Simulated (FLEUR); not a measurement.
# B2W: equation of state with r2SCAN

B2W:

```
W B
1.0
     3.02000    0.00000    0.00000
    -1.51000    2.61540    0.00000
     0.00000    0.00000    3.05000
W B
1 2
Direct
  0.00000 0.00000 0.00000
  0.66667 0.33333 0.50000
  0.33333 0.66667 0.50000
```

| Item | Value |
| --- | --- |
| Program | FLEUR MaX-R8.1 (later development tree) |
| Task | equation of state |
| Functional | r2SCAN |
| Potentials or basis | all-electron |
| Basis | FLAPW |
| Kmax | 4.86 1/bohr |
| k mesh | 10 × 10 × 9 |
| Occupations | fermi-dirac, width 0.05 eV |
| Spin | no spin polarisation |

```yaml
Equilibrium_volume: "8.70 Å³/atom (rough: see the caveat)"
Bulk_modulus_at_fixed_shape_and_positions: 348 GPa (rough)
```

Energy against volume, from the lowest point:
| volume (Å³/atom) | energy (meV/atom) |
| --- | --- |
| 7.548 | 204.66 |
| 7.709 | 145.15 |
| 8.030 | 59.41 |
| 8.351 | 11.68 |
| 8.512 | 0.00 |

Caveat: the minimum lies near or beyond the end of the volumes run; the meta-GGA is that of a development version, with a GGA for the radial functions and cores and without core tails; the cell was scaled at fixed shape and fractional positions, which overstates the stiffness of a crystal with free parameters, most of all of layers and chains. Spin-orbit coupling is left out, which matters for the levels of W.
